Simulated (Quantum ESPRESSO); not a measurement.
ZnS (Wurtzite-2H):

```
Zn S
1.0
     3.81100    0.00000    0.00000
    -1.90550    3.30042    0.00000
     0.00000    0.00000    6.23400
Zn S
2 2
Cartesian
  1.9055 1.1001 3.1170
  0.0000 2.2003 0.0000
  1.9055 1.1001 5.5171
  0.0000 2.2003 2.4001
```

Base run:

```yaml
Program: Quantum ESPRESSO 7.5
Functional: LDA
Potentials_or_basis: PseudoDojo 0.4.1 SR LDA standard
Cutoff: 980 eV
Density_cutoff: 3918 eV
k_mesh: 8 × 8 × 5
Occupations: fermi-dirac, width 0.05 eV
Spin: no spin polarisation
```

Its results: band gap on the k mesh 1.99 eV, direct; largest force 0.295 eV/Å.

Q: The run is repeated on the same cell with these changes: functional from LDA to PBE; potentials or basis from PseudoDojo 0.4.1 SR LDA standard to PseudoDojo 0.4.1 SR PBE standard; cutoff from 980 eV to 1143 eV; density cutoff from 3918 eV to 4572 eV. What comes out?

A: Band gap on the k mesh 2.25 eV, direct; largest force 0.321 eV/Å.

Wall-clock times with 4 atoms in the input: LDA band structure, 3.3 min; PBE band structure, 5.5 min. They ran on one thread of Intel Xeon Platinum 8259CL (Skylake/Cascade Lake). Each time covers all that its run computed. The hosts were shared, so the times are rough.
